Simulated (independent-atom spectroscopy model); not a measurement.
**Simulated characterisation of KMgBi**

Density 4.469 g/cm³ (from a DFT-relaxed cell); formula mass 272 g/mol; mass fractions K 14.4 %, Mg 8.9 %, Bi 76.7 %.

**Ion backscattering.** Calculated for a thin film: kinematic factor at the mean atomic weight, Rutherford cross section in the laboratory frame with L'Ecuyer screening, area = atoms × cross section. Energy loss, isotope splitting and nuclear resonances are left out, resolution is ideal, and atoms about as light as the ion give no peak.

Conditions: 2 MeV ⁴He ions, scattering angle 150°.

```tsv
energy (keV)	assignment	relative intensity	kinematic factor	cross section (b/sr)
1075	Mg	2.0	0.5376	0.204
1363	K	5.2	0.6815	0.526
1862	Bi	100.0	0.9310	10.1
```

**Neutron scattering length density.** Calculated from tabulated bound coherent scattering lengths (real part) and cross sections, with absorption scaled as 1/v; nuclear scattering only.

Wavelength 10 Å.

- Scattering length density: 1.74 × 10⁻⁶ Å⁻²
- Critical q: 0.00934 Å⁻¹
- Absorption coefficient: 0.121 cm⁻¹
- Incoherent coefficient: 0.00354 cm⁻¹
- N × coherent cross section (no crystal structure): 0.143 cm⁻¹
- 1/e length, absorption and incoherent: 80.5 mm
- X-ray scattering length density at Cu Kα (rₑNΣf₁, Henke): 30.9 × 10⁻⁶ Å⁻²
